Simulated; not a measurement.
# TaSb2

Level of theory: DFT, PBE, scalar-relativistic, no spin polarisation; plane waves to 420 eV with PAW datasets, Γ-centred 8×8×4 mesh, 0.05 eV Gaussian smearing; PAW files: the program's generated set soft_2.

```cif
data_structure
_symmetry_space_group_name_H-M 'C2/m'
_symmetry_Int_Tables_number 12
_cell_length_a 10.3495
_cell_length_b 3.6933
_cell_length_c 8.3840
_cell_angle_alpha 90.000
_cell_angle_beta 120.506
_cell_angle_gamma 90.000
_cell_volume 276.11
loop_
_atom_site_label
_atom_site_type_symbol
_atom_site_symmetry_multiplicity
_atom_site_Wyckoff_symbol
_atom_site_fract_x
_atom_site_fract_y
_atom_site_fract_z
_atom_site_occupancy
Sb1 Sb 4 i 0.14832 0.00000 0.53478 1
Sb2 Sb 4 i 0.90497 0.50000 0.11240 1
Ta1 Ta 4 i 0.34968 0.50000 0.81175 1
```

The chain of runs began from a structure of the Materials Project database, expanded in volume; all values here are this work's own. Such entries can be computed or ordered models and not known phases.

The cell above was scaled in volume, and shape and atoms were relaxed at each volume within its symmetry. Energies are counted from the cell above.

Cell and atoms are those of this level's equilibrium.

```tsv
V (Å³/atom)	ΔE (meV/atom)	P (GPa)
21.74	24.4	6.5
22.09	12.6	4.5
22.55	3.1	2.2
23.01	0.0	0.0
23.47	2.7	-1.9
23.93	10.6	-3.6
24.62	30.8	-5.8
25.31	59.6	-7.6
```

Q: What do the points give for the equilibrium volume, the bulk modulus and its pressure derivative (third-order Birch–Murnaghan)?

A: V0 = 23.01 Å³/atom, B0 = 100 GPa, B0′ = 4.8.

B0·V0 = 100.2 GPa × 23.01 Å³ = 14.39 eV/atom sets the scale: near the minimum ΔE ≈ ½ B0 V0 x², with x = V/V0 − 1, and a pressure of 1.0 GPa squeezes the volume by about 1 %. At the ends of the curve: x = −5.5 % predicts 21.9 meV/atom and the run gives 24.4; x = +10.0 % predicts 71.7 meV/atom and the run gives 59.6. Compression costs more and expansion less than the parabola says, since the crystal stiffens as it shrinks; B0′ measures that.

These numbers lack spin–orbit coupling. The run is a metal.

Wall times with 6 atoms in the input, where recorded: PBE fixed-volume relaxation (7 runs), 25 to 31 s each; PBE single point, 48 s. They ran on 4 threads of Arm Neoverse V2. Launch command: `dft run input.yaml --threads 4 --pin off --max-ram 7168MiB --backend cpu --events-out ev --progress --plain --runs-dir out`. The times give a sense of scale, and aren't a controlled comparison. The hosts were shared with other jobs. The program was a development build.
